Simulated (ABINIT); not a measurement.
A run of ABINIT 10.8.3 (patched build) is set up as follows.

Contents of run.abi:

```
pp_dirpath "./"
pseudos "Nb.LDA_PW-JTH.xml, B.LDA_PW-JTH.xml"

acell 3*1.0
rprim
     5.8069064137     0.0000000000     0.0000000000
    -2.9034532069     5.0289284670     0.0000000000
     0.0000000000     0.0000000000     6.2027731776
ntypat 2
znucl 41 5
natom 3
typat 1 2 2
xred
     0.0000000000     0.0000000000     0.0000000000
     0.6666666700     0.3333333300     0.5000000000
     0.3333333300     0.6666666700     0.5000000000
chkprim 0
chksymtnons 0
tolsym 1.0e-6

ecut 16.0
pawecutdg 32.0

kptopt 1
ngkpt 8 8 6
nshiftk 1
shiftk 0.0 0.0 0.0

ixc 7

nband 14
occopt 3
tsmear 0.00183747

nstep 100
tolvrs 1.0e-9

iomode 3
prtwf 0
prtden 0
prteig 0
prtebands 0
enunit 1
```

Potentials or basis: JTH PAW LDA v2.0.

Launch:

```console
$ mpirun --bind-to none -np 4 abinit run.abi > log 2>&1
```

Question: Predict the band gap on the k mesh.

Answer: None (metal or under the smearing width).

Question: What does it give for the pressure?

Answer: -0.6 GPa.

Caveat: the atomic spheres overlap.

Cost: a run of the LDA single point behind this (3 atoms in its input) took 3.2 s on 4 MPI ranks of Intel Xeon Platinum 8488C (Sapphire Rapids). The host was shared, so the time is rough.
